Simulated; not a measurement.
Ti₃Sn: a fit and a missing row

Ti₃Sn, Cmcm, a = 5.776 Å, b = 10.511 Å, c = 4.750 Å. The structure is a Materials Project entry; whether it is the stable form wasn't checked. The program: PBE, PAW, 420 eV, Γ-centred 8×8×8 mesh on 8 atoms, Gaussian smearing 0.10 eV; no spin polarisation. Shape and atoms are relaxed at each volume; pressure is positive in compression.

| V (Å³/atom) | P (GPa) |
| --- | --- |
| 15.859 | 19.22 |
| 16.400 | 13.26 |
| 16.940 | 8.15 |
| 17.481 | 3.77 |
| 18.022 | 0.01 |
| 18.562 | -3.21 |
| 19.103 | ? |
| 19.824 | -9.02 |

Take V0 = 18.022 Å³/atom, count pressures from its P0 = 0.01 GPa, fit the third-order Birch–Murnaghan form to the other rows, and predict the missing pressure.

With the Eulerian strain f = ½[(V0/V)^(2/3) − 1] and y = (P − P0)/[3f(1 + 2f)^(5/2)], the form is the line y = B0 + 1.5 B0 (B0′ − 4) f. Rows (f, y): 0.04449, 116.3; 0.03245, 116.3; 0.02107, 116.2; 0.01026, 116.1; -0.00974, 115.8; -0.03078, 114.6. Means f = 0.01129, y = 115.88; Σ(Δf)² = 0.003859, ΣΔfΔy = 0.08127; the slope is their ratio. y = 115.6 + 21.06 f GPa, so B0 = 115.6 GPa and B0′ = 4 + 2 × (21.06)/(3 × 115.6) = 4.12. At V = 19.103, f = -0.01905, y = 115.20 and P = -5.96 GPa. The run gave -5.97 GPa, so the fit is 0.01 GPa too high, within the rms miss on the fitted rows (0.02 GPa).

Wall times with 8 atoms in the input, where recorded: PBE cell relaxation, 88 s on 2 threads of Intel Xeon 6975P-C (Granite Rapids); PBE fixed-volume relaxation (7 runs), 94 s to 2.1 min each on 2 threads of Arm Neoverse V2. The times give a sense of scale, and aren't a controlled comparison. The hosts were shared, and the program was a development build.
